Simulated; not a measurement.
WS2 (Tungstenite): relaxation of cell and atoms with PBE

Crystal: WS2 (Tungstenite).

```
CELL_PARAMETERS angstrom
3.18000 0.00000 0.00000
-1.59000 2.75396 0.00000
0.00000 0.00000 12.50000
ATOMIC_POSITIONS crystal
W 0.66667 0.33333 0.75000
W 0.33333 0.66667 0.25000
S 0.66667 0.33333 0.37500
S 0.33333 0.66667 0.87500
S 0.66667 0.33333 0.12500
S 0.33333 0.66667 0.62500
```

```
Program               : unnamed code
Task                  : relaxation of cell and atoms
Functional            : PBE
Potentials or basis   : built-in PAW
Cutoff                : 420 eV (not typed: the program's choice for these potentials)
k mesh                : 10 × 10 × 3
Occupations           : fermi-dirac, width 0.05 eV
Spin                  : no spin polarisation
Target pressure       : 20 GPa
Target pressure (GPa) : 20
```

| Item | Value |
| --- | --- |
| Relaxed volume | 15.07 Å³/atom |
| Relaxed cell | a = 3.055 Å, b = 3.055 Å, c = 11.188 Å, α = 90.00°, β = 90.00°, γ = 120.00° |
| Space group after relaxing (to 0.05 Å) | P6_3/mmc (No. 194) |
| Energy change on relaxing (the enthalpy is what falls) | +173.4 meV/atom |
| Ionic steps | 7 |
| Pressure after relaxing | 20.0 GPa |
| Band gap on the k mesh | 0.36 eV, indirect (least direct gap 1.87 eV) |

Step by step:
```tsv
step	energy change (eV)	largest force (eV/Å)	volume (Å³)
1	0.0000	0.1291	109.47
2	0.7875	0.5144	94.60
3	1.0025	0.1321	90.81
4	1.0868	0.0272	90.05
5	1.0497	0.0164	90.34
6	1.0379	0.0001	90.43
7	1.0407	0.0005	90.43
```

Final structure:
```xyz
6
Lattice="3.0551 0.0000 0.0000 -1.5275 2.6458 0.0000 0.0000 0.0000 11.1877" Properties=species:S:1:pos:R:3 pbc="T T T"
W     1.5275    0.8819    8.3908
W     0.0000    1.7638    2.7969
S     1.5275    0.8819    4.3812
S     0.0000    1.7638    9.9750
S     1.5275    0.8819    1.2127
S     0.0000    1.7638    6.8065
```

Levels at points of the mesh, in eV from the valence-band top:
| k point | band 24 | band 25 | band 26 | band 27 | band 28 | band 29 |
| --- | --- | --- | --- | --- | --- | --- |
| (0.00, 0.00, 0.00) | -2.06 | -0.92 | 0.00 | 1.87 | 1.87 | 2.12 |
| (0.00, -0.50, 0.00) | -2.40 | -1.94 | -1.76 | 2.20 | 2.38 | 2.49 |

It took 34 s on 2 threads of Arm Neoverse V1, on a shared host, peak memory 0.42 GiB.

Caveat: the volume moved by over 15 %; odd divisions of the mesh miss points on the zone boundary, where band edges often lie, so the gap on the mesh can be too wide; the plane-wave basis is chosen anew once the cell has moved, so the energies of steps on either side of that aren't comparable; spin-orbit coupling is left out, which moves the levels of the heavy elements; this functional lacks dispersion, which binds the layers, so the pressure and a relaxed spacing across them are unreliable. As with any semilocal functional, this PBE gap is likely too small.
